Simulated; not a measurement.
A relaxation computed with an electronic-structure code, from input to last step.

```yaml
crystal:
  lattice:
    - [0.0, 3.073513, 3.073513]
    - [3.073513, 0.0, 3.073513]
    - [3.073513, 3.073513, 0.0]
  atoms:
    - { symbol: In, position: [0.0, 0.0, 0.0] }
    - { symbol: Sb, position: [0.5, 0.5, 0.5] }
basis:
  ecutwfc: 420
kpoints:
  mp_grid: { grid: [12, 12, 12] }
hamiltonian:
  xc: pbe
scf:
  occupations: { method: gaussian, width: 0.1 }
output:
  forces: true
  stress: true
  eigenvalues: true
  write_density: true
  write_potential: true
  elf: true
  volumetric_format: npy
relax:
  adjacent_minimum: "off"
  f_tol: 0.005
  max_steps: 80
  cell: { stress_tol: 0.05 }
```

```bash
dft run input.yaml --threads 1 --pin off --max-ram 2560MiB --backend cpu --events-out ev --progress --plain --runs-dir out
```

All numbers below come from DFT PBE, scalar-relativistic, plane waves, PAW.

Of 3 frames 3 are shown, positions in Å and forces in eV/Å; the SCF threshold varies from step to step. Steps run on the plane waves of an earlier cell, with a Pulay correction in the pressure. The basis is chosen afresh for the last frame, the zero of the energies, and at times for earlier ones too; energy and pressure step there, also at an unchanged geometry.

```xyz
2
Lattice="0.0000 3.0735 3.0735 3.0735 0.0000 3.0735 3.0735 3.0735 0.0000" Properties=species:S:1:pos:R:3:forces:R:3 pbc="T T T" step=1 free_energy_over_end_meV_per_atom=0.00 pressure_GPa=0.06
In    0.0000    0.0000    0.0000    0.0000    0.0000    0.0000
Sb    3.0735    3.0735    3.0735    0.0000    0.0000    0.0000
2
Lattice="0.0000 3.0751 3.0751 3.0751 0.0000 3.0751 3.0751 3.0751 0.0000" Properties=species:S:1:pos:R:3:forces:R:3 pbc="T T T" step=2 free_energy_over_end_meV_per_atom=0.01 pressure_GPa=-0.02
In    0.0000    0.0000    0.0000    0.0000    0.0000    0.0000
Sb    3.0751    3.0751    3.0751    0.0000    0.0000    0.0000
2
Lattice="0.0000 3.0751 3.0751 3.0751 0.0000 3.0751 3.0751 3.0751 0.0000" Properties=species:S:1:pos:R:3:forces:R:3 pbc="T T T" step=3 free_energy_over_end_meV_per_atom=0.00 pressure_GPa=-0.02
In    0.0000    0.0000    0.0000    0.0000    0.0000    0.0000
Sb    3.0751    3.0751    3.0751    0.0000    0.0000    0.0000
```

Time: 12 s on 1 thread of Intel(R) Xeon(R) Platinum 8488C (Sapphire Rapids), with other jobs on the host, peak memory 0.53 GiB.